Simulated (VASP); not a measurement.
A run of VASP 6.6.1 is set up as follows.

POSCAR

```
ZrO2
1.0
    7.6660921300      0.0000000000      0.0000000000
    0.0000000000      3.4477888500      0.0000000000
    0.0000000000      0.0000000000      5.4258403800
Zr O
4 8
Direct
    0.8304323000      0.2500000000      0.1439540100
    0.3304323000      0.2500000000      0.3560459900
    0.6695677000      0.7500000000      0.6439540100
    0.1695677000      0.7500000000      0.8560459900
    0.1099802300      0.2500000000      0.1084457500
    0.3566363300      0.7500000000      0.1309491600
    0.8566363300      0.7500000000      0.3690508400
    0.6099802300      0.2500000000      0.3915542500
    0.3900197700      0.7500000000      0.6084457500
    0.1433636700      0.2500000000      0.6309491600
    0.6433636700      0.2500000000      0.8690508400
    0.8900197700      0.7500000000      0.8915542500
```

File INCAR.step1:

```
SYSTEM = ZrO2
PREC = Accurate
ENCUT = 520
ISMEAR = -1
SIGMA = 0.02
LREAL = .FALSE.
LASPH = .TRUE.
NELM = 60
NBANDS = 60
GGA = PE
ALGO = Normal
EDIFF = 1E-4
LWAVE = .TRUE.
LCHARG = .FALSE.
```

File INCAR.step2:

```
SYSTEM = ZrO2
PREC = Accurate
ENCUT = 520
EDIFF = 1E-8
ISMEAR = -1
SIGMA = 0.02
LREAL = .FALSE.
LASPH = .TRUE.
NELM = 60
ALGO = Normal
ISIF = 2
LWAVE = .FALSE.
LCHARG = .FALSE.
METAGGA = R2SCAN
LMIXTAU = .TRUE.
LEFG = .TRUE.
NBANDS = 60
ISTART = 1
```

KPOINTS

```
Automatic mesh
0
G
  3 6 4
  0 0 0
```

Potentials or basis: VASP PAW PBE potentials, release 64 (Zr_sv, O).

The run is started by

```console
$ cat potpaw_PBE.64/Zr_sv/POTCAR potpaw_PBE.64/O/POTCAR > POTCAR
$ cp INCAR.step1 INCAR
$ mpirun -np 1 vasp_std > vasp.out
$ cp INCAR.step2 INCAR
$ mpirun -np 1 vasp_std > vasp.out
```

(1) What does it give for the band gap on the k mesh?

(2) What does it give for the largest force?

(3) Estimate the pressure.

Results:

(1) 4.70 eV, indirect (least direct gap 4.80 eV).

(2) 0.015 eV/Å.

(3) 0.3 GPa.

Caveat: the PAW data sets were made with another functional, which shifts forces and pressure a little; an odd mesh through Γ misses points on the zone boundary, where band edges often lie.

Cost: the VASP run behind this (12 atoms in its input) needed 16 min of wall time on one MPI rank of Intel Xeon Platinum 8259CL (Skylake/Cascade Lake). The host was shared with other jobs, which can slow a run.
